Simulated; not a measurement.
**Fe₁₅Co (Pm-3m): electronic heat capacity from the density of states**

Level of theory: DFT PBE, scalar-relativistic, plane waves, PAW.

Settings: cutoff 420 eV, Γ-centred mesh 6×6×6 on the computed 16-atom cell, Gaussian smearing of 0.10 eV; collinear spin from starting moments 2.56 2.51 2.51 2.51 2.46 2.46 2.46 2.59 2.59 2.59 2.59 2.59 2.59 2.59 2.59 1.96 μB.

Relaxed cell: Pm-3m, a = 5.675 Å, b = 5.675 Å, c = 5.675 Å, α = 90.00°, β = 90.00°, γ = 90.00°, 16 atoms in the primitive cell. Whether it is the stable form of this composition wasn't checked.

The density of states at the Fermi level is 14.138 states/eV in the cell of 16 atoms (1 formula unit; both spins, tetrahedra on a 9×9×9 mesh). The run ends with a moment of 35.68 μB a cell (largest on a site 2.35 μB), and the figure is for this state; a paramagnetic sample can have a quite different one. Another magnetic order, if the compound takes it, can change N(E_F) and the shape of the cell a good deal.

Task: What Sommerfeld coefficient does this give?

Result: Per formula unit N(E_F) = 14.138 states/eV. γ = (π²/3) k_B² N(E_F) N_A = 2.357 mJ/(mol K²) per state/eV, so γ = 33.3 mJ/(mol K²), a mole of formula units. This is the bare band result: a measured γ of the same phase and magnetic order is as a rule larger by a factor 1 + λ from phonons and spin fluctuations. N(E_F) at one energy is sensitive to the mesh where the density of states has sharp peaks.

Only parallel moments were tried here.

Only this magnetic start was tried.

Cost: 1 run of about 9.2 core-minutes, on Intel Xeon Processor @ 2.50GHz (Skylake/Cascade Lake) (shared hosts).